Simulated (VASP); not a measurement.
# HfO2 (Fm-3m) in VASP: further runs

The runs below take HfO2 through band structure, with LDA, PBE, r2SCAN.

All numbers are computed with VASP 6.6.1; they aren't measurements. Logs are shortened: lines on timing, memory, paths and dates and some standing lists are left out, and cuts for length are marked.

## 1. The crystal as given

It takes space group Fm-3m (No. 225, cubic). Conventional cell: a = 5.115 Å, b = 5.115 Å, c = 5.115 Å, α = 90.00°, β = 90.00°, γ = 90.00°. Hf (site symmetry m-3m) has 8 O at 2.21 Å as nearest neighbours. Around O (site symmetry -43m) lie 4 Hf at 2.21 Å.

Measurements of this composition are mostly on another form, of space group No. 14.

## 2. Band structure, LDA

File POSCAR:

```
HfO2
1.0
    0.0000000000      2.5575000000      2.5575000000
    2.5575000000      0.0000000000      2.5575000000
    2.5575000000      2.5575000000      0.0000000000
Hf O
1 2
Direct
    0.0000000000      0.0000000000      0.0000000000
    0.7500000000      0.7500000000      0.7500000000
    0.2500000000      0.2500000000      0.2500000000
```

File INCAR.step1:

```
SYSTEM = HfO2
PREC = Accurate
ENCUT = 520
EDIFF = 1E-7
ISMEAR = 0
SIGMA = 0.02
LREAL = .False.
LASPH = .True.
NELM = 60
ALGO = Normal
ISIF = 2
LWAVE = .False.
LCHARG = .True.
LMAXMIX = 4
GGA = CA
```

File KPOINTS.step1:

```
regular mesh
0
Gamma
  10 10 10
  0 0 0
```

File INCAR.step2:

```
SYSTEM = HfO2
PREC = Accurate
ENCUT = 520
EDIFF = 1E-7
ISMEAR = 0
SIGMA = 0.05
LREAL = .False.
LASPH = .True.
NELM = 60
ALGO = Normal
ISIF = 2
LWAVE = .False.
LCHARG = .False.
LMAXMIX = 4
GGA = CA
ICHARG = 11
```

File KPOINTS.step2:

```
path GXWKGLUWLK,UX
15
line-mode
reciprocal
 0.0000000000  0.0000000000  0.0000000000  G
 0.5000000000  0.0000000000  0.5000000000  X

 0.5000000000  0.0000000000  0.5000000000  X
 0.5000000000  0.2500000000  0.7500000000  W

 0.5000000000  0.2500000000  0.7500000000  W
 0.3750000000  0.3750000000  0.7500000000  K

 0.3750000000  0.3750000000  0.7500000000  K
 0.0000000000  0.0000000000  0.0000000000  G

 0.0000000000  0.0000000000  0.0000000000  G
 0.5000000000  0.5000000000  0.5000000000  L

 0.5000000000  0.5000000000  0.5000000000  L
 0.6250000000  0.2500000000  0.6250000000  U

 0.6250000000  0.2500000000  0.6250000000  U
 0.5000000000  0.2500000000  0.7500000000  W

 0.5000000000  0.2500000000  0.7500000000  W
 0.5000000000  0.5000000000  0.5000000000  L

 0.5000000000  0.5000000000  0.5000000000  L
 0.3750000000  0.3750000000  0.7500000000  K

 0.6250000000  0.2500000000  0.6250000000  U
 0.5000000000  0.0000000000  0.5000000000  X
```

Potentials or basis: VASP PAW LDA potentials, release 64 (Hf_pv, O).

Command:

```
$ cat potpaw_LDA.64/Hf_pv/POTCAR potpaw_LDA.64/O/POTCAR > POTCAR
$ cp INCAR.step1 INCAR
$ cp KPOINTS.step1 KPOINTS
$ mpirun -np 1 vasp_std > vasp.out
$ cp INCAR.step2 INCAR
$ cp KPOINTS.step2 KPOINTS
$ mpirun -np 1 vasp_std > vasp.out
```

OUTCAR:

```text
SYSTEM = HfO2
   PREC = Accurate
   ENCUT = 520
   EDIFF = 1E-7
   ISMEAR = 0
   LREAL = .False.
   LASPH = .True.
   NELM = 60
   ISIF = 2
   GGA = CA
   ICHARG = 11

 ion  position               nearest neighbor table
   1  0.000  0.000  0.000-   2 2.21   2 2.21   2 2.21   2 2.21   3 2.21   3 2.21   3 2.21   3 2.21

   2  0.750  0.750  0.750-   1 2.21   1 2.21   1 2.21   1 2.21
   3  0.250  0.250  0.250-   1 2.21   1 2.21   1 2.21   1 2.21

  LATTYP: Found a face centered cubic cell.
 ALAT       =     5.1150000000

  Lattice vectors:

 A1 = (   0.0000000000,   2.5575000000,   2.5575000000)
 A2 = (   2.5575000000,   0.0000000000,   2.5575000000)
 A3 = (   2.5575000000,   2.5575000000,   0.0000000000)

Analysis of symmetry for initial positions (statically):
=====================================================================
 Subroutine PRICEL returns:
 Original cell was already a primitive cell.

 Routine SETGRP: Setting up the symmetry group for a
 face centered cubic supercell.

 Subroutine GETGRP returns: Found 48 space group operations
 (whereof 48 operations were pure point group operations)
 out of a pool of 48 trial point group operations.

The static configuration has the point symmetry O_h .

Analysis of symmetry for dynamics (positions and initial velocities):
=====================================================================
 Subroutine PRICEL returns:
 Original cell was already a primitive cell.

 Routine SETGRP: Setting up the symmetry group for a
 face centered cubic supercell.

 Subroutine GETGRP returns: Found 48 space group operations
 (whereof 48 operations were pure point group operations)
 out of a pool of 48 trial point group operations.

The dynamic configuration has the point symmetry O_h .

 Subroutine INISYM returns: Found 48 space group operations
 (whereof 48 operations are pure point group operations),
 and found     1 'primitive' translations

----------------------------------------------------------------------------------------

                                     Primitive cell

  volume of cell :      33.4562

  direct lattice vectors                    reciprocal lattice vectors
     0.000000000  2.557500000  2.557500000    -0.195503421  0.195503421  0.195503421
     2.557500000  0.000000000  2.557500000     0.195503421 -0.195503421  0.195503421
     2.557500000  2.557500000  0.000000000     0.195503421  0.195503421 -0.195503421

  length of vectors
[... 91 lines left out ...]
   EMIN   =  10.00;   EMAX   =-10.00  energy-range for DOS
   EFERMI =   0.00;   METHOD = LEGACY
   ISMEAR =     0;   SIGMA  =   0.05  broadening in eV -4-tet -1-fermi 0-gaus
   EFERMI_NEDOS =   21; number of points for ismear=-14 and -15
   IALGO  =     38    algorithm
   IMIX   =      4    mixing-type and parameters
     AMIX     =   0.40;   BMIX     =  1.00
     AMIX_MAG =   1.60;   BMIX_MAG =  1.00
  volume/ion in A,a.u.               =      11.15        75.26
  Fermi-wavevector in a.u.,A,eV,Ry     =   1.423607  2.690227 27.574337  2.026657
  Thomas-Fermi vector in A             =   2.544186
   LORBIT       =      0    0 simple, 1 ext, 2 COOP (PROOUT), +10 PAW based schemes
   GGA     = CA    functional components
   LHFCALC =     F    Hartree Fock is set to
   AEXX    =    0.0000 exact exchange contribution
   IVDW    =     0    specifies the selected vdW correction
   LEPSILON=     F    determine dielectric tensor
   LRPA    =     F    only Hartree local field effects (RPA)
 non-spin polarized calculation
 Gauss-broadening in eV      SIGMA  =   0.05
  energy-cutoff  :      520.00
  volume of cell :       33.46
 maximum number of plane-waves:       934
 NGX is ok and might be reduce to    28

 number of electron      21.9999993 magnetization

 Free energy of the ion-electron system (eV)
  ---------------------------------------------------
  ext. energy  EPLUGINS =         0.00000000
  ---------------------------------------------------
  free energy    TOTEN  =       -32.32729192 eV

  energy without entropy =      -32.32729192  energy(sigma->0) =      -32.32729192

 E-fermi :   4.1300     XC(G=0): -12.1748

 val. band max:        3.8233831748   @ k =   0.5000   0.0000   0.5000
 cond. band min:       7.3475331641   @ k =   0.5000   0.0000   0.5000
 fundamental gap:      3.5241499894
 Fermi energy:         4.1300470146

 k-point     1 :       0.0000    0.0000    0.0000
  band No.  band energies     occupation
      1     -25.7882      2.00000
      2     -25.7882      2.00000
      3     -25.7882      2.00000
      4     -14.4848      2.00000
      5     -11.4574      2.00000
      6      -1.4221      2.00000
      7      -1.4221      2.00000
      8      -1.4221      2.00000
      9       3.2237      2.00000
     10       3.2237      2.00000
     11       3.2237      2.00000
     12       7.4444      0.00000
     13       7.4444      0.00000
     14       9.3015      0.00000
[... 401 lines left out ...]
      2     -25.9610      2.00000
      3     -25.9038      2.00000
      4     -12.6594      2.00000
      5     -12.4367      2.00000
      6      -2.1372      2.00000
      7      -0.3157      2.00000
      8       0.7274      2.00000
      9       1.9168      2.00000
     10       2.3934      2.00000
     11       3.7048      2.00000
     12       7.8774      0.00000
     13       8.9170      0.00000
     14      10.2979      0.00000
     15      11.1358      0.00000

 [... further k-points ...]

------------------------ aborting loop because EDIFF is reached ----------------------------------------

  FORCE on cell =-STRESS in cart. coord.  units (eV):
  Direction    XX          YY          ZZ          XY          YZ          ZX
  --------------------------------------------------------------------------------------
  -------------------------------------------------------------------------------------
  Total       -2.0549870     -2.0549870     -2.0549870     -0.0000000      0.0000000     -0.0000000
  in kB      -98.4107931    -98.4107931    -98.4107931     -0.0000000      0.0000000     -0.0000000
  external PRESSURE =     -98.4107931 kB  Pullay stress =       0.0000000 kB

 VOLUME and BASIS-vectors are now :
 -----------------------------------------------------------------------------
  energy-cutoff  :      520.00
  volume of cell :       33.46
      direct lattice vectors                 reciprocal lattice vectors
     0.000000000  2.557500000  2.557500000    -0.195503421  0.195503421  0.195503421
     2.557500000  0.000000000  2.557500000     0.195503421 -0.195503421  0.195503421
     2.557500000  2.557500000  0.000000000     0.195503421  0.195503421 -0.195503421

 POSITION                                       TOTAL-FORCE (eV/Angst)
 -----------------------------------------------------------------------------------
      0.00000      0.00000      0.00000        -0.000000     -0.000000      0.000000
      3.83625      3.83625      3.83625         0.000000      0.000000     -0.000000
      1.27875      1.27875      1.27875         0.000000     -0.000000      0.000000
 -----------------------------------------------------------------------------------
    total drift:                                0.000000     -0.000000      0.000000

  FREE ENERGIE OF THE ION-ELECTRON SYSTEM (eV)
  ---------------------------------------------------
  free  energy   TOTEN  =       -32.3272919186 eV

  energy  without entropy=      -32.3272919186  energy(sigma->0) =      -32.32729192
```

OSZICAR.step1:

```text
N       E                     dE             d eps       ncg     rms          rms(c)
DAV:   1     0.951615869286E+02    0.95162E+02   -0.12963E+04  1410   0.144E+03
DAV:   2    -0.349383117312E+02   -0.13010E+03   -0.12716E+03  1816   0.311E+02
DAV:   3    -0.385949828111E+02   -0.36567E+01   -0.36541E+01  1774   0.527E+01
DAV:   4    -0.386145267911E+02   -0.19544E-01   -0.19542E-01  1816   0.426E+00
DAV:   5    -0.386146924248E+02   -0.16563E-03   -0.16563E-03  1760   0.353E-01    0.471E+01
DAV:   6    -0.331768742422E+02    0.54378E+01   -0.30727E+01  1599   0.378E+01    0.428E+01
DAV:   7    -0.329914089934E+02    0.18547E+00   -0.90972E-01  1683   0.877E+00    0.290E+01
DAV:   8    -0.329240200749E+02    0.67389E-01   -0.28502E-01  1795   0.530E+00    0.593E+00
DAV:   9    -0.329108787843E+02    0.13141E-01   -0.42211E-02  1704   0.194E+00    0.178E+00
DAV:  10    -0.329105227194E+02    0.35606E-03   -0.30501E-03  1939   0.421E-01    0.196E-01
DAV:  11    -0.329105073420E+02    0.15377E-04   -0.16428E-04  1592   0.103E-01    0.129E-01
DAV:  12    -0.329105070301E+02    0.31198E-06   -0.71569E-06  1949   0.233E-02    0.978E-03
DAV:  13    -0.329105069091E+02    0.12096E-06   -0.16056E-06  1655   0.877E-03    0.519E-03
DAV:  14    -0.329105069068E+02    0.23058E-08   -0.10032E-07  1244   0.262E-03
   1 F= -.32910507E+02 E0= -.32910507E+02  d E =-.638350E-32
```

Run time: 76 s. Hardware: 1 thread of Intel Xeon Platinum 8259CL at 2.50GHz (Skylake/Cascade Lake), shared host; peak memory 0.19 GiB.

What came out:

- Band gap on the k mesh: 3.52 eV, direct
- Band gap along the path: 3.52 eV, direct

Levels at the corners of the path, in eV from the valence-band top:
```
point  band 8  band 9  band 10  band 11  band 12  band 13  band 14  band 15
    Γ   -5.25   -0.60    -0.60    -0.60     3.62     3.62     5.48    10.04
    X   -3.42   -1.51    -1.51     0.00     3.52     5.19     6.35     7.85
    X   -3.42   -1.51    -1.51     0.00     3.52     5.19     6.35     7.85
    W   -2.52   -2.52    -1.37    -0.20     4.56     4.85     6.79     6.79
    W   -2.52   -2.52    -1.37    -0.20     4.56     4.85     6.79     6.79
    K   -3.31   -2.20    -1.29    -0.33     4.06     5.12     6.63     7.24
    K   -3.31   -2.20    -1.29    -0.33     4.06     5.12     6.63     7.24
    Γ   -5.25   -0.60    -0.60    -0.60     3.62     3.62     5.48    10.04
    Γ   -5.25   -0.60    -0.60    -0.60     3.62     3.62     5.48    10.04
    L   -3.03   -2.70    -1.81    -1.81     4.33     4.33     6.69     8.71
    L   -3.03   -2.70    -1.81    -1.81     4.33     4.33     6.69     8.71
    U   -3.31   -2.20    -1.29    -0.33     4.06     5.12     6.63     7.24
    U   -3.31   -2.20    -1.29    -0.33     4.06     5.12     6.63     7.24
    W   -2.52   -2.52    -1.37    -0.20     4.56     4.85     6.79     6.79
    W   -2.52   -2.52    -1.37    -0.20     4.56     4.85     6.79     6.79
    L   -3.03   -2.70    -1.81    -1.81     4.33     4.33     6.69     8.71
    L   -3.03   -2.70    -1.81    -1.81     4.33     4.33     6.69     8.71
    K   -3.31   -2.20    -1.29    -0.33     4.06     5.12     6.63     7.24
    U   -3.31   -2.20    -1.29    -0.33     4.06     5.12     6.63     7.24
    X   -3.42   -1.51    -1.51     0.00     3.52     5.19     6.35     7.85
```

Caveat: the log is that of the step along the path at fixed density, whose energy, stress, charges and moments have no meaning; spin-orbit coupling is left out, which moves the levels of the heavy elements.

## 3. Band structure, PBE

POSCAR is that of step 2.

INCAR.step1, as its differences from that of step 2:

```diff
@@ -14,2 +14,2 @@
 LMAXMIX = 4
-GGA = CA
+GGA = PE
```

KPOINTS.step1 is that of step 2.

INCAR.step2, as its differences from that of step 2:

```diff
@@ -14,3 +14,3 @@
 LMAXMIX = 4
-GGA = CA
+GGA = PE
 ICHARG = 11
```

KPOINTS.step2 is that of step 2.

Potentials or basis: VASP PAW PBE potentials, release 64 (Hf_pv, O).

Command:

```
$ cat potpaw_PBE.64/Hf_pv/POTCAR potpaw_PBE.64/O/POTCAR > POTCAR
$ cp INCAR.step1 INCAR
$ cp KPOINTS.step1 KPOINTS
$ mpirun -np 1 vasp_std > vasp.out
$ cp INCAR.step2 INCAR
$ cp KPOINTS.step2 KPOINTS
$ mpirun -np 1 vasp_std > vasp.out
```

OUTCAR:

```text
SYSTEM = HfO2
   PREC = Accurate
   ENCUT = 520
   EDIFF = 1E-7
   ISMEAR = 0
   LREAL = .False.
   LASPH = .True.
   NELM = 60
   ISIF = 2
   GGA = PE
   ICHARG = 11

 ion  position               nearest neighbor table
   1  0.000  0.000  0.000-   2 2.21   2 2.21   2 2.21   2 2.21   3 2.21   3 2.21   3 2.21   3 2.21

   2  0.750  0.750  0.750-   1 2.21   1 2.21   1 2.21   1 2.21
   3  0.250  0.250  0.250-   1 2.21   1 2.21   1 2.21   1 2.21

  LATTYP: Found a face centered cubic cell.
 ALAT       =     5.1150000000
[... 620 lines left out ...]

  FORCE on cell =-STRESS in cart. coord.  units (eV):
  Direction    XX          YY          ZZ          XY          YZ          ZX
  --------------------------------------------------------------------------------------
  -------------------------------------------------------------------------------------
  Total        0.6981307      0.6981307      0.6981307     -0.0000000      0.0000000     -0.0000000
  in kB       33.4326168     33.4326168     33.4326168     -0.0000000      0.0000000     -0.0000000
  external PRESSURE =      33.4326168 kB  Pullay stress =       0.0000000 kB

 VOLUME and BASIS-vectors are now :
 -----------------------------------------------------------------------------
  energy-cutoff  :      520.00
  volume of cell :       33.46
      direct lattice vectors                 reciprocal lattice vectors
     0.000000000  2.557500000  2.557500000    -0.195503421  0.195503421  0.195503421
     2.557500000  0.000000000  2.557500000     0.195503421 -0.195503421  0.195503421
     2.557500000  2.557500000  0.000000000     0.195503421  0.195503421 -0.195503421

 POSITION                                       TOTAL-FORCE (eV/Angst)
 -----------------------------------------------------------------------------------
      0.00000      0.00000      0.00000        -0.000000      0.000000     -0.000000
      3.83625      3.83625      3.83625         0.000000     -0.000000      0.000000
      1.27875      1.27875      1.27875         0.000000     -0.000000     -0.000000
 -----------------------------------------------------------------------------------
    total drift:                                0.000000      0.000000      0.000000

  FREE ENERGIE OF THE ION-ELECTRON SYSTEM (eV)
  ---------------------------------------------------
  free  energy   TOTEN  =       -29.6584755924 eV

  energy  without entropy=      -29.6584755924  energy(sigma->0) =      -29.65847559
```

OSZICAR.step1:

```text
N       E                     dE             d eps       ncg     rms          rms(c)
DAV:   1     0.998782978754E+02    0.99878E+02   -0.13000E+04  1410   0.144E+03
DAV:   2    -0.322473918768E+02   -0.13213E+03   -0.12901E+03  1823   0.314E+02
DAV:   3    -0.360424767828E+02   -0.37951E+01   -0.37925E+01  1760   0.538E+01
DAV:   4    -0.360633366449E+02   -0.20860E-01   -0.20857E-01  1823   0.442E+00
DAV:   5    -0.360635114259E+02   -0.17478E-03   -0.17478E-03  1767   0.363E-01    0.456E+01
DAV:   6    -0.303822522842E+02    0.56813E+01   -0.30849E+01  1613   0.385E+01    0.415E+01
DAV:   7    -0.302744681395E+02    0.10778E+00   -0.80447E-01  1725   0.829E+00    0.284E+01
DAV:   8    -0.302464549658E+02    0.28013E-01   -0.27101E-01  1809   0.539E+00    0.607E+00
DAV:   9    -0.302335105836E+02    0.12944E-01   -0.48702E-02  1697   0.201E+00    0.167E+00
DAV:  10    -0.302336180639E+02   -0.10748E-03   -0.46296E-03  1876   0.533E-01    0.312E-01
DAV:  11    -0.302335900651E+02    0.27999E-04   -0.28322E-04  1676   0.139E-01    0.220E-01
DAV:  12    -0.302336032997E+02   -0.13235E-04   -0.58175E-05  1838   0.571E-02    0.573E-02
DAV:  13    -0.302336042180E+02   -0.91835E-06   -0.19343E-06  1859   0.112E-02    0.170E-02
DAV:  14    -0.302336044409E+02   -0.22289E-06   -0.76078E-07  1634   0.649E-03    0.261E-03
DAV:  15    -0.302336043946E+02    0.46276E-07   -0.60851E-08  1104   0.203E-03
   1 F= -.30233604E+02 E0= -.30233604E+02  d E =-.500887E-30
```

Wall time 75 s (1 thread of Intel Xeon Platinum 8259CL at 2.50GHz (Skylake/Cascade Lake), shared host); peak memory 0.21 GiB.

Results:

- Band gap on the k mesh: 3.73 eV, direct
- Band gap along the path: 3.73 eV, direct

Levels at the corners of the path, in eV from the valence-band top:
```
point  band 9  band 10  band 11  band 12  band 13  band 14
    Γ   -0.59    -0.59    -0.59     3.81     3.81     5.62
    X   -1.48    -1.48     0.00     3.73     5.36     6.39
    X   -1.48    -1.48     0.00     3.73     5.36     6.39
    W   -2.50    -1.35    -0.20     4.72     5.03     6.85
    W   -2.50    -1.35    -0.20     4.72     5.03     6.85
    K   -2.17    -1.28    -0.33     4.24     5.29     6.68
    K   -2.17    -1.28    -0.33     4.24     5.29     6.68
    Γ   -0.59    -0.59    -0.59     3.81     3.81     5.62
    Γ   -0.59    -0.59    -0.59     3.81     3.81     5.62
    L   -2.67    -1.80    -1.80     4.51     4.51     6.74
    L   -2.67    -1.80    -1.80     4.51     4.51     6.74
    U   -2.17    -1.28    -0.33     4.24     5.29     6.68
    U   -2.17    -1.28    -0.33     4.24     5.29     6.68
    W   -2.50    -1.35    -0.20     4.72     5.03     6.85
    W   -2.50    -1.35    -0.20     4.72     5.03     6.85
    L   -2.67    -1.80    -1.80     4.51     4.51     6.74
    L   -2.67    -1.80    -1.80     4.51     4.51     6.74
    K   -2.17    -1.28    -0.33     4.24     5.29     6.68
    U   -2.17    -1.28    -0.33     4.24     5.29     6.68
    X   -1.48    -1.48     0.00     3.73     5.36     6.39
```

Caveat: the log is that of the step along the path at fixed density, whose energy, stress, charges and moments have no meaning; spin-orbit coupling is left out, which moves the levels of the heavy elements. A hybrid or GW would open this gap; PBE tends to underestimate it.

(Part 1 of 2 ends here.)
